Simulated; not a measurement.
The cell is Ag2PdO2 (started from an entry of an open crystallographic database); cell and atoms were relaxed with r2SCAN+rVV10. The symmetry is Immm (No. 71, orthorhombic); a = 2.990 Å, b = 4.545 Å, c = 9.824 Å in the conventional setting, 13.35 Å³ an atom. Around Ag lie 4 O at 2.27–2.60 Å; around Pd lie 4 O at 2.04 Å; around O lie 2 Pd at 2.04 Å and 4 Ag at 2.27–2.60 Å.

```xyz
5
Lattice="-1.4952 2.2727 4.9122 1.4952 -2.2727 4.9122 1.4952 2.2727 -4.9122" Properties=species:S:1:pos:R:3 pbc="T T T"
Ag    0.0000    0.0000    3.5146
Ag    0.0000    0.0000    6.3099
Pd    0.0000    0.0000    0.0000
O     0.0000    2.2727    3.5236
O     1.4952    0.0000    1.3886
```

3 runs of the program on this cell differ in the functional (and in the settings that go with it). Levels are in eV from each run's valence top; v1 is the last filled band, c1 the first empty one.

Run A, mean stress -6.8 GPa (compression positive):

| point | v5 | v3 | v1 | c1 | c2 | c3 |
| --- | --- | --- | --- | --- | --- | --- |
| Γ | -2.37 | -2.00 | -0.77 | -0.04 | 1.72 | 3.80 |
| X | -2.55 | -1.85 | -0.80 | 1.59 | 1.78 | 1.85 |
| F₂ | -2.07 | -1.73 | -0.82 | 1.15 | 2.82 | 4.46 |
| Y₀ | -2.27 | -1.70 | -0.09 | 1.71 | 1.81 | 3.37 |

Run B, mean stress +6.6 GPa (compression positive):

| point | v5 | v3 | v1 | c1 | c2 | c3 |
| --- | --- | --- | --- | --- | --- | --- |
| Γ | -2.36 | -2.00 | -0.79 | 0.02 | 1.79 | 3.99 |
| X | -2.53 | -1.86 | -0.81 | 1.70 | 1.84 | 1.91 |
| F₂ | -2.10 | -1.76 | -0.83 | 1.22 | 2.97 | 4.55 |
| Y₀ | -2.27 | -1.71 | -0.09 | 1.76 | 1.87 | 3.50 |

Run C, mean stress +2.0 GPa (compression positive):

| point | v5 | v3 | v1 | c1 | c2 | c3 |
| --- | --- | --- | --- | --- | --- | --- |
| Γ | -2.42 | -2.38 | -1.12 | 1.16 | 3.36 | 5.66 |
| X | -2.73 | -2.32 | -1.09 | 3.13 | 3.13 | 3.44 |
| F₂ | -2.51 | -2.28 | -1.11 | 2.79 | 4.48 | 6.03 |
| Y₀ | -2.66 | -1.90 | -0.08 | 2.88 | 3.45 | 5.13 |

Q: Match the runs to LDA, PBE, HSE06.

A: A is LDA, B is PBE, C is HSE06. In order of the gap: LDA none (overlap 0.04), PBE 0.02, HSE06 1.16 eV.

(Simulation; spin polarisation is off.)

Spin-orbit coupling is left out.

The program warns that its thresholds are loose for a hybrid's stress.

Gaps or overlaps of about a tenth of an eV are at the limit of these meshes: between the points read a gap can be smaller or closed.

Cost: 5 timed runs behind this (inputs of 5 atoms) took 9.4 s to 2.1 min of wall time each (median 37 s), on 2 threads of AMD EPYC 7R13 (Zen 3), plus one NVIDIA H100 GPU for one of the runs. Among them: LDA single point, 9.4 s on 2 threads; PBE band structure, 11 s on 2 threads; r2SCAN+rVV10 relaxation, 1.9 min on 2 threads; HSE06 single point, 2.1 min on one NVIDIA H100 GPU, with 2 threads. This isn't a like-for-like benchmark. The hosts were shared, and the program was a development build.
